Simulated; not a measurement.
# CaF3 (I4/mmm): a series of runs

The runs below take CaF3 through single point, with PBE0, r2SCAN0.

All numbers are computed with an electronic-structure code; they aren't measurements. Logs are shortened: lines on timing, memory, paths and dates and some standing lists are left out, and cuts for length are marked.

**1. The crystal as given**

Symmetry: I4/mmm, No. 139, tetragonal system. The conventional cell has a = 3.799 Å, b = 3.799 Å, c = 6.445 Å, α = 90.00°, β = 90.00°, γ = 90.00°. Ca (site symmetry 4/mmm) is surrounded by 12 F at 2.49 to 2.69 Å. Around F (site symmetry 4/mmm) lie 8 F at 2.49 Å and 4 Ca at 2.69 Å. F (site symmetry -4m2) has 4 Ca at 2.49 Å and 8 F at 2.49 to 2.69 Å as nearest neighbours.

The cell comes from a database or a generator and needn't be the stable form of this composition.

**2. Single point, PBE0**

File input.yaml:

```yaml
crystal:
  lattice:
    - [-1.899407, 1.899407, 3.222683]
    - [1.899407, -1.899407, 3.222683]
    - [1.899407, 1.899407, -3.222683]
  atoms:
    - { symbol: Ca, position: [0.0, 0.0, 0.0] }
    - { symbol: F, position: [0.5, 0.5, 0.0] }
    - { symbol: F, position: [0.25, 0.75, 0.5] }
    - { symbol: F, position: [0.75, 0.25, 0.5] }
hamiltonian:
  xc: pbe0
  pseudopotentials: { kind: paw }
kpoints:
  mp_grid: { grid: [6, 6, 6] }
scf:
  occupations: { method: fermi_dirac, width: 0.05 }
output:
  forces: true
  stress: true
  eigenvalues: true
```

Potentials or basis: built-in PAW.

The run is started by

```sh
dft run input.yaml --threads 2 --pin off --max-ram 5632MiB --backend cpu --events-out ev --progress --plain --runs-dir out
```

The program printed:

```text
Warning: output.stress: scf.convergence.dr2_threshold = 1e-7 eV (the SCF's general default) is looser than the 4e-10 eV advised for a printed stress (1e-10 eV for each atom of the cell: 4). What an SCF threshold leaves in a stress goes as its square root, and in the free energy as the threshold itself, and one threshold admits the most on a small cell: of the crystals measured, under no hybrid functional and no lock of the moments, on runs that ended without the residual-converged pass, on stresses that held no estimate of that error, the worst erred by over 100 MPa in a component at 1e-7 eV an atom and by under 5 at 1e-10. Set scf.convergence.dr2_threshold to 4e-10 eV or tighter. The threshold is an SCF's pass mark: one that does not reach it within its budget of iterations ends unconverged, or closes short of it on a stop that the run arms, and scf.convergence.dr2_threshold's page says what that costs each kind of run
Warning: output.stress: scf.exx.energy_threshold = 1e-6 eV is looser than the 4e-8 eV advised for a stress under a hybrid functional (1e-8 eV for each atom of the cell: 4). Every SCF of the exchange loop can meet its threshold on dr2 while the loop round them stops early: no threshold on dr2 bounds what that leaves in the stress. Set scf.exx.energy_threshold to 4e-8 eV or tighter. The threshold is the loop's pass mark: a loop that does not reach it within its budget of cycles ends unconverged, and scf.exx.energy_threshold's page has the law
Warning: RAYON_NUM_THREADS=2 ignored (pool sized by the plan → 2); use --threads N
Engine: dft, x86_64-unknown-linux-gnu
Pseudopotentials: kind: paw
Pseudopotential: Ca, paw, valence charge 10, recommended cutoff 420 eV (normal), Ca.paw
Pseudopotential: F, paw, valence charge 7, recommended cutoff 420 eV (normal), F.paw
Functional definition: PBE0
  parameter a = 0.25
  parameter kappa = 0.804
  parameter beta = 0.06672455060314922
  exchange = (1 - a)*pbe_x(kappa = kappa, mu = beta*pi^2/3) + a*exact_x
  correlation = pbe_c(beta = beta)
Crystal: 4 atoms, lattice volume = 46.506 Å³
Basis set: ecut = 420 eV, 911 PW (Γ), exchange–correlation on 60×60×60 points (8 copies of the dense FFT grid, shifted against one another)
Bands: 20, of which v1, the nominal top of the filled ones, is band 16 counted from 1 (15 counted from 0)
Symmetry: 16 space group operations
Space group: I4/mmm (ITA 139), of the structure as read, at distance tolerance 3.6e-5 Å
k-points: 30 of 216
Non-local potential: Ca, projectors of the file, l = 0: 3, l = 1: 2, l = 2: 2
Non-local potential: F, projectors of the file, l = 0: 2, l = 1: 2, l = 2: 1
PAW form: soft (Blöchl's): semilocal exchange-correlation on the pseudo side does not see the compensation charge
PAW frozen core: Ca, regenerated for the run's functional, and the local potential with it (the file was generated under x = pbe(κ = 0.804, μ = 0.2195149727645171), c = pbe(β = 0.06672455060314922))
PAW frozen core: F, regenerated for the run's functional, and the local potential with it (the file was generated under x = pbe(κ = 0.804, μ = 0.2195149727645171), c = pbe(β = 0.06672455060314922))
PAW one-centre angular grid: Ca, 110 points (default); XC on 64 Gauss nodes
PAW one-centre angular grid: F, 110 points (default); XC on 64 Gauss nodes
Initial density: superposition of atomic densities (neutral atoms: chi_scale 0, normalization atom), corrected by the library's trained network
Initial wavefunctions: pseudopotential atomic-orbital guess
Functional: x = pbe(κ = 0.804, μ = 0.2195149727645171), c = pbe(β = 0.06672455060314922), warm-up for x = 0.75 pbe(κ = 0.804, μ = 0.2195149727645171) + 0.25 exact, c = pbe(β = 0.06672455060314922)
SCF iter   1: F=—  HF=-4244.211217 eV  |F-HF|=—  |Δ(HF+E_count)|=         —  Δρ=1.90e-2  dr2=1.35e-1  ethr=1.77e-3  ⟨swp⟩=10.7  Hψ=3020  notcnv=0
preconditioner: auto → Kerker (q_TF=auto, 2.550 Å⁻¹)  [metal: Δε(μ)=0.005 eV  Ē_g=16.996 eV  σ=0.050 eV  W_gap=0.02  n_scr=14 (ndim 8)  ℏωp=29.3 eV  f_vac=0.000  D(μ)=10.81/eV (n_scr^D=202)]
SCF iter   2: F=—  HF=-4244.199293 eV  |F-HF|=—  |Δ(HF+E_count)|=   1.19e-2  Δρ=7.44e-3  dr2=2.52e-2  ethr=4.35e-4  ⟨swp⟩=3.3  Hψ=1249  notcnv=0  defer=7
iter 3 solved again at ethr=3.33e-6 eV; its pass at ethr=8.14e-5 eV (dr2=1.03e-3 eV) is discarded
SCF iter   3: F=—  HF=-4244.196853 eV  |F-HF|=—  |Δ(HF+E_count)|=   2.44e-3  Δρ=1.88e-3  dr2=1.01e-3  ethr=3.33e-6  ⟨swp⟩=3.3  Hψ=2419  notcnv=0  defer=7
SCF iter   4: F=—  HF=-4244.196740 eV  |F-HF|=—  |Δ(HF+E_count)|=   1.13e-4  Δρ=7.09e-4  dr2=2.29e-4  ethr=3.25e-6  ⟨swp⟩=2.1  Hψ=1095  notcnv=0  defer=5
SCF iter   5: F=—  HF=-4244.196705 eV  |F-HF|=—  |Δ(HF+E_count)|=   3.44e-5  Δρ=2.32e-4  dr2=2.35e-5  ethr=7.40e-7  ⟨swp⟩=2.2  Hψ=1094  notcnv=0  defer=5
SCF iter   6: F=—  HF=-4244.196709 eV  |F-HF|=—  |Δ(HF+E_count)|=   3.90e-6  Δρ=1.89e-4  dr2=1.29e-5  ethr=7.57e-8  ⟨swp⟩=3.3  Hψ=1276  notcnv=0  defer=5
SCF iter   7: F=—  HF=-4244.196709 eV  |F-HF|=—  |Δ(HF+E_count)|=   4.93e-7  Δρ=8.54e-5  dr2=2.78e-6  ethr=4.15e-8  ⟨swp⟩=2.1  Hψ=1091  notcnv=0  defer=4
SCF iter   8: F=—  HF=-4244.196709 eV  |F-HF|=—  |Δ(HF+E_count)|=   1.06e-7  Δρ=9.17e-6  dr2=2.93e-8  ethr=8.97e-9  ⟨swp⟩=2.2  Hψ=1093  notcnv=0  defer=4
SCF iter   9: F=—  HF=-4244.196709 eV  |F-HF|=—  |Δ(HF+E_count)|=   2.47e-8  Δρ=3.18e-6  dr2=3.29e-9  ethr=9.44e-11  ⟨swp⟩=4.3  Hψ=1746  notcnv=0  defer=4
SCF iter  10: F=-4244.196709 eV  HF=-4244.196709 eV  |F-HF|=5.00e-11  |Δ(HF+E_count)|=   1.68e-9  Δρ=1.03e-6  dr2=3.98e-10  ethr=1.06e-11  ⟨swp⟩=3.1  Hψ=1396  notcnv=0  defer=1
SCF 1 converged in 10 iterations: F = -4244.196709 eV  dr2 = 3.98e-10
Initial density: handed on by an earlier stage of this run
Initial wavefunctions: those handed on with the density
Functional: x = 0.75 pbe(κ = 0.804, μ = 0.2195149727645171) + 0.25 exact, c = pbe(β = 0.06672455060314922)
Frozen-core exchange: fock
iter 1 solved again at ethr=4.22e-4 eV; its pass at ethr=1.00e-1 eV (dr2=1.31e-1 eV) is discarded
[... 64 lines left out ...]
Frozen-core exchange: fock
SCF iter   1: F=—  HF=-4243.671101 eV  |F-HF|=—  |Δ(HF+E_count)|=         —  Δρ=1.43e-3  dr2=2.57e-3  ethr=1.23e-4  ⟨swp⟩=2.1  Hψ=1202  notcnv=0
preconditioner: auto → none  [insulator: Δε(μ)=0.227 eV  Ē_g=20.528 eV  σ=0.050 eV  W_gap=0.80  n_scr=14 (ndim 8)  ℏωp=29.3 eV  f_vac=0.000  D(μ)=0.45/eV (n_scr^D=0)]
SCF iter   2: F=—  HF=-4243.670997 eV  |F-HF|=—  |Δ(HF+E_count)|=   1.04e-4  Δρ=5.53e-5  dr2=5.66e-7  ethr=1.49e-6  ⟨swp⟩=2.1  Hψ=1085  notcnv=0  defer=1
SCF iter   3: F=—  HF=-4243.670998 eV  |F-HF|=—  |Δ(HF+E_count)|=   7.24e-7  Δρ=2.77e-5  dr2=2.17e-7  ethr=1.83e-9  ⟨swp⟩=4.2  Hψ=1763  notcnv=0
SCF iter   4: F=-4243.670998 eV  HF=-4243.670998 eV  |F-HF|=2.68e-9  |Δ(HF+E_count)|=   4.84e-8  Δρ=6.92e-6  dr2=5.05e-9  ethr=6.99e-10  ⟨swp⟩=2.8  Hψ=1118  notcnv=0
SCF 7 converged in 4 iterations: F = -4243.670998 eV  dr2 = 5.05e-9
  Residual-converged pass: ⟨swp⟩=3.4  Hψ=1474  notcnv=0  max |occ|·‖R‖ = 2.4e-6 eV (tolerance 2.4e-6 eV)  dr2=4.54e-9  dr2_onsite=9.45e-10  max |Δocc| = 4.4e-11
hybrid outer 6: dexx = +2.818e-3 eV, tail = 2.78e-2 eV, Δε = 1.13e-1 eV (about 1.76e-1 eV left of the loop's levels), ΔF = 5.20e-18 eV/Å (tail 5.46e-17)
Frozen-core exchange: fock
SCF iter   1: F=—  HF=-4243.675090 eV  |F-HF|=—  |Δ(HF+E_count)|=         —  Δρ=5.91e-4  dr2=1.68e-4  ethr=6.73e-5  ⟨swp⟩=2.1  Hψ=1202  notcnv=0
preconditioner: auto → none  [insulator: Δε(μ)=0.434 eV  Ē_g=20.531 eV  σ=0.050 eV  W_gap=0.97  n_scr=14 (ndim 8)  ℏωp=29.3 eV  f_vac=0.000  D(μ)=0.16/eV (n_scr^D=0)]
SCF iter   2: F=-4243.675072 eV  HF=-4243.675072 eV  |F-HF|=9.09e-8  |Δ(HF+E_count)|=   1.74e-5  Δρ=1.83e-5  dr2=7.31e-5  ethr=2.43e-7  ⟨swp⟩=2.3  Hψ=1090  notcnv=0  defer=1
SCF 8 stopped early in 2 iterations: F = -4243.675072 eV  dr2 = 7.31e-5
hybrid outer 7: dexx = +3.661e-4 eV, tail = 1.20e-2 eV, Δε = 1.19e-1 eV (about 2.27e-1 eV left of the loop's levels)
Frozen-core exchange: fock
SCF iter   1: F=—  HF=-4243.675224 eV  |F-HF|=—  |Δ(HF+E_count)|=         —  Δρ=2.67e-4  dr2=3.94e-5  ethr=2.36e-6  ⟨swp⟩=3.0  Hψ=1236  notcnv=0
preconditioner: auto → none  [insulator: Δε(μ)=0.445 eV  Ē_g=20.530 eV  σ=0.050 eV  W_gap=0.98  n_scr=14 (ndim 8)  ℏωp=29.3 eV  f_vac=0.000  D(μ)=0.14/eV (n_scr^D=0)]
SCF iter   2: F=—  HF=-4243.675220 eV  |F-HF|=—  |Δ(HF+E_count)|=   3.55e-6  Δρ=1.10e-5  dr2=1.93e-5  ethr=5.10e-8  ⟨swp⟩=2.8  Hψ=1117  notcnv=0
SCF iter   3: F=—  HF=-4243.675521 eV  |F-HF|=—  |Δ(HF+E_count)|=   3.01e-4  Δρ=1.33e-4  dr2=6.64e-6  ethr=6.91e-11  ⟨swp⟩=5.0  Hψ=2346  notcnv=0
SCF iter   4: F=—  HF=-4243.675520 eV  |F-HF|=—  |Δ(HF+E_count)|=   8.62e-7  Δρ=1.42e-5  dr2=2.85e-6  ethr=6.91e-11  ⟨swp⟩=4.5  Hψ=1845  notcnv=0
SCF iter   5: F=—  HF=-4243.675528 eV  |F-HF|=—  |Δ(HF+E_count)|=   7.48e-6  Δρ=7.47e-5  dr2=2.02e-6  ethr=6.91e-11  ⟨swp⟩=4.5  Hψ=1864  notcnv=0  defer=2
SCF iter   6: F=—  HF=-4243.675527 eV  |F-HF|=—  |Δ(HF+E_count)|=   2.76e-7  Δρ=3.87e-6  dr2=8.20e-7  ethr=6.91e-11  ⟨swp⟩=4.0  Hψ=1634  notcnv=0
Mixer restart at iter 6: flushing history
SCF iter   7: F=—  HF=-4243.675530 eV  |F-HF|=—  |Δ(HF+E_count)|=   2.07e-6  Δρ=3.95e-5  dr2=5.39e-7  ethr=5.42e-12  ⟨swp⟩=5.0  Hψ=2083  notcnv=0
SCF iter   8: F=—  HF=-4243.675530 eV  |F-HF|=—  |Δ(HF+E_count)|=   6.20e-7  Δρ=3.04e-5  dr2=3.59e-7  ethr=5.42e-12  ⟨swp⟩=5.0  Hψ=2112  notcnv=0
SCF iter   9: F=—  HF=-4243.675531 eV  |F-HF|=—  |Δ(HF+E_count)|=   4.29e-7  Δρ=5.99e-5  dr2=1.46e-6  ethr=5.42e-12  ⟨swp⟩=5.1  Hψ=2272  notcnv=0  recentre
SCF iter  10: F=-4243.675530 eV  HF=-4243.675530 eV  |F-HF|=1.81e-9  |Δ(HF+E_count)|=   1.03e-7  Δρ=2.66e-6  dr2=3.55e-9  ethr=5.42e-12  ⟨swp⟩=5.1  Hψ=2232  notcnv=0
SCF 9 converged in 10 iterations: F = -4243.675530 eV  dr2 = 3.55e-9
  Residual-converged pass: ⟨swp⟩=2.0  Hψ=796  notcnv=0  max |occ|·‖R‖ = 2.3e-6 eV (tolerance 2.4e-6 eV)  dr2=3.55e-9  dr2_onsite=9.73e-11  max |Δocc| = 2.0e-14
hybrid outer 8: dexx = +6.885e-5 eV, tail = 7.27e-6 eV, Δε = 4.64e-2 eV (about 1.72e-2 eV left of the loop's levels)
Frozen-core exchange: fock
SCF iter   1: F=—  HF=-4243.675531 eV  |F-HF|=—  |Δ(HF+E_count)|=         —  Δρ=8.18e-6  dr2=2.96e-8  ethr=1.56e-9  ⟨swp⟩=5.1  Hψ=1432  notcnv=0
preconditioner: auto → none  [insulator: Δε(μ)=0.444 eV  Ē_g=20.532 eV  σ=0.050 eV  W_gap=0.98  n_scr=14 (ndim 8)  ℏωp=29.3 eV  f_vac=0.000  D(μ)=0.14/eV (n_scr^D=0)]
SCF iter   2: F=—  HF=-4243.675531 eV  |F-HF|=—  |Δ(HF+E_count)|=   1.84e-9  Δρ=8.06e-6  dr2=2.39e-8  ethr=8.25e-11  ⟨swp⟩=3.7  Hψ=1450  notcnv=0  defer=2
SCF iter   3: F=-4243.675531 eV  HF=-4243.675531 eV  |F-HF|=5.31e-10  |Δ(HF+E_count)|=   1.91e-9  Δρ=2.56e-6  dr2=1.14e-9  ethr=6.34e-11  ⟨swp⟩=3.2  Hψ=1157  notcnv=0  defer=3
SCF 10 converged in 3 iterations: F = -4243.675531 eV  dr2 = 1.14e-9
  Residual-converged pass: ⟨swp⟩=3.0  Hψ=1196  notcnv=0  max |occ|·‖R‖ = 2.4e-6 eV (tolerance 2.4e-6 eV)  dr2=9.84e-10  dr2_onsite=7.78e-11  max |Δocc| = 2.7e-12
hybrid outer 9: dexx = +6.294e-9 eV, tail = 2.59e-9 eV, Δε = 2.23e-4 eV (about 7.37e-5 eV left of the loop's levels), ΔF = 3.47e-18 eV/Å (tail 1.77e-18)
hybrid SCF converged: 9 outer / 58 inner (+10 warm-up), last move |dexx| = 6.29e-9 eV, tail = 2.59e-9 eV
Stability not checked: this state was not tested for a lower state beside it, because the functional holds exact exchange (a hybrid, or Hartree-Fock), whose exchange loop this test does not read (fock_operator; see scf.lower_state_search)
Free energy (F): -4243.675531 eV
Frozen-core exchange: fock
Harris-Foulkes:  -4243.675531 eV  (|F-HF|=5.31e-10)
Internal energy: -4243.673393 eV  (E = F + TS)
E sigma→0 (E₀):  -4243.674462 eV
Entropy (-TS):   -0.002138 eV (-0.534 meV/atom)
Fermi energy:    2.408994 eV
--- Per-component energies (eV) ---
  E_band       = -287.681229
  E_kinetic    = 897.516467
  E_local      = -2055.847989  (includes V_loc(G=0)·N_el)
  E_nonlocal   = 279.709456
  E_hartree    = 706.289069
  E_xc         = -289.922152
  E_vxc        = -367.807956  (∫ρ·V_xc dr)
  E_exx        = -119.475138  (= α·E_x^exact, valence–valence)
  E_paw        = -1425.275275  (= ΣΔE_a)
  E_vpaw       = -214.885097  (= ΣTr[D̂ρ^β])
  E_aug_tail   = 0.006038  (compensation charges beyond the density's cutoff)
  E_ewald      = -2236.442699
  E_core_change = -0.231166  (= ΣΔE_core)
  E_smearing   = -0.002138  (= −TS)
  E_closure    = -0.000002  (closes the sum)
  Σ components = -4243.675531   (vs F -4243.675531, Δ=0.00e0)
--- Forces (eV/Å), atoms counted from 1 ---
  atom   1  Ca     0.00000000     0.00000000    -0.00000000
  atom   2  F      0.00000000     0.00000000    -0.00000000
  atom   3  F      0.00000000    -0.00000000     0.00000000
  atom   4  F     -0.00000000     0.00000000     0.00000000
  max |Σ_I F_I| component: 1.73e-18 eV/Å
--- Stress (GPa, compression-positive) ---
       -1.005116       0.000000       0.000000
        0.000000      -1.005116      -0.000000
        0.000000       0.000000      -2.975548
  P = ⅓ Tr σ = -1.6619 GPa (-16.619 kbar)
--- Band table (eV; the first three rows and the last of 30) ---
  k-point 0: bands = ["-37.0475", "-20.8683", "-19.3139", "-19.2963", "-16.4975", "-16.4964", "-16.4964", "-0.6648", "-0.4886", "-0.4886", "-0.3672", "-0.3672", "-0.0919", "1.7757", "1.7757", "2.0344", "13.0451", "13.6213", "14.0601", "14.6642"]
  k-point 1: bands = ["-37.0402", "-20.8110", "-19.3822", "-19.3815", "-16.5276", "-16.5057", "-16.4094", "-1.1935", "-0.9425", "-0.5112", "0.0176", "0.1230", "0.6326", "1.1146", "1.7654", "2.1984", "13.5664", "14.3052", "14.6066", "14.8286"]
  k-point 2: bands = ["-37.0260", "-20.5778", "-19.6320", "-19.5484", "-16.5900", "-16.5229", "-16.2739", "-1.4611", "-1.3177", "-0.6113", "0.0342", "0.4597", "1.1088", "1.3004", "1.7219", "2.1746", "14.1489", "14.5215", "14.5239", "15.1909"]
  k-point 29: bands = ["-37.0313", "-20.2783", "-20.2740", "-19.3793", "-16.5375", "-16.5375", "-16.0609", "-1.2631", "-1.2631", "-0.4301", "0.6768", "0.9577", "1.1688", "1.1688", "1.4059", "1.4059", "12.9891", "13.5149", "14.4954", "14.9100"]
```

Wall time 27 s (2 threads of Intel Xeon 6975P-C (Granite Rapids), shared host); peak memory 1.2 GiB.

What came out:

| Quantity | Value |
| --- | --- |
| Free energy | -4243.6755 eV |
| Pressure | -1.7 GPa |
| Band gap on the k mesh | none (metal or under the smearing width) |

Stress tensor (GPa, compression positive):
```
-1.01  0.00  0.00
 0.00 -1.01  0.00
 0.00  0.00 -2.98
```

Caveat: the k mesh is coarse (spacing up to 0.39 Å⁻¹), so the values aren't converged, least of all with exact exchange; the pressure holds a Pulay correction of +0.4 GPa for the finite cutoff; an odd number of electrons without spin polarisation forces a metal; a magnetic or distorted state may lie lower; the PAW data sets come from PBE, with cores solved anew for the run's functional, which leaves a small shift of forces and pressure; the thresholds are loose for stress.

**3. Single point, r2SCAN0**

input.yaml: that of step 2 with these lines changed.

```diff
@@ -11,3 +11,3 @@
 hamiltonian:
-  xc: pbe0
+  xc: r2scan0
   pseudopotentials: { kind: paw }
@@ -21 +21,5 @@
   eigenvalues: true
+  write_density: true
+  write_potential: true
+  elf: true
+  volumetric_format: npy
```

Potentials or basis: built-in PAW.

The run is started by

```sh
dft run input.yaml --threads 2 --pin off --max-ram 5632MiB --backend cpu --events-out ev --progress --plain --runs-dir out
```

It took 42 s on 2 threads of Intel Xeon 6975P-C (Granite Rapids), shared host; peak memory 1.7 GiB.

Results (log left out):

```yaml
Free_energy: -4250.9298 eV
Pressure: -4.6 GPa
Band_gap_on_the_k_mesh: none (metal or under the smearing width)
```

Stress tensor (GPa, compression positive):
```
-3.90  0.00  0.00
 0.00 -3.90  0.00
 0.00  0.00 -6.14
```

Levels at points of the mesh, in eV from the Fermi level:
```
              k point  band 14  band 15  band 16  band 17  band 18  band 19
   (0.00, 0.00, 0.00)    -0.68    -0.68    -0.38    11.15    11.78    12.19
  (0.00, 0.00, -0.50)    -0.83    -0.74    -0.41    12.06    12.25    12.82
  (0.00, -0.50, 0.00)    -1.33    -1.23     0.51    12.24    12.73    12.99
(-0.50, -0.50, -0.50)    -1.35    -1.04    -1.04    11.09    11.60    12.63
```

Caveat: the k mesh is coarse (spacing up to 0.39 Å⁻¹), so the values aren't converged, least of all with exact exchange; an odd number of electrons without spin polarisation forces a metal; a magnetic or distorted state may lie lower; the PAW data sets come from PBE, with cores solved anew for the run's functional, which leaves a small shift of forces and pressure; the thresholds are loose for stress.
